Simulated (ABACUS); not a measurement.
A run of ABACUS 3.10.1 is set up as follows.

INPUT

```
INPUT_PARAMETERS
suffix              GaNi
calculation         scf
basis_type          lcao
pseudo_dir          ./
orbital_dir         ./
symmetry            1
dft_functional      pbe
ecutwfc             100
pseudo_rcut         10
nspin               2
nbands              21
ks_solver           genelpa
smearing_method     fd
smearing_sigma      0.00367493
scf_thr             1e-07
scf_nmax            100
mixing_type         broyden
mixing_beta         0.4
cal_force           1
cal_stress          1
out_mul             1
```

Contents of STRU:

```
ATOMIC_SPECIES
Ga 69.7230 Ga.upf
Ni 58.6934 Ni.upf

NUMERICAL_ORBITAL
Ga_confined-atom_8au_2s2p2d.orb
Ni_confined-atom_7au_3s2p2d1f.orb

LATTICE_CONSTANT
1.8897261246

LATTICE_VECTORS
2.8860000000 0.0000000000 0.0000000000
0.0000000000 2.8860000000 0.0000000000
0.0000000000 0.0000000000 2.8860000000

ATOMIC_POSITIONS
Direct

Ga
0.0
1
-0.0078210000 0.0028830000 0.0004720000 1 1 1 mag 0

Ni
0.0
1
0.5151710000 0.5022260000 0.5075050000 1 1 1 mag 1
```

File KPT:

```
K_POINTS
0
Gamma
9 9 9 0 0 0
```

Potentials or basis: PseudoDojo NC SR 0.4.1 PBE standard, DZP LCAO (the cutoffs set its grid).

The run is started by

```console
$ OMP_NUM_THREADS=1 mpirun -np 4 abacus > log
```

Question: Predict the pressure.

Answer: 7.7 GPa.

Question: What does it give for the absolute moment?

Answer: 0.00 μB per cell.

Question: What does it give for the Mulliken charges?

Answer: Ga +0.23; Ni -0.23 e.

Question: What does it give for the largest force?

Answer: 0.402 eV/Å.

Stress tensor (GPa, compression positive):
```
 7.51 -0.02  0.24
-0.02  7.84 -0.01
 0.24 -0.01  7.81
```

Caveat: the atomic orbitals were generated for these runs and aren't a published set; the basis of atomic orbitals isn't converged, which shifts pressures, moduli and gaps.

The PBE single point behind this (2 atoms in its input) took 45 s on 4 MPI ranks of Intel Xeon Platinum 8259CL (Skylake/Cascade Lake). The host was shared with other jobs.
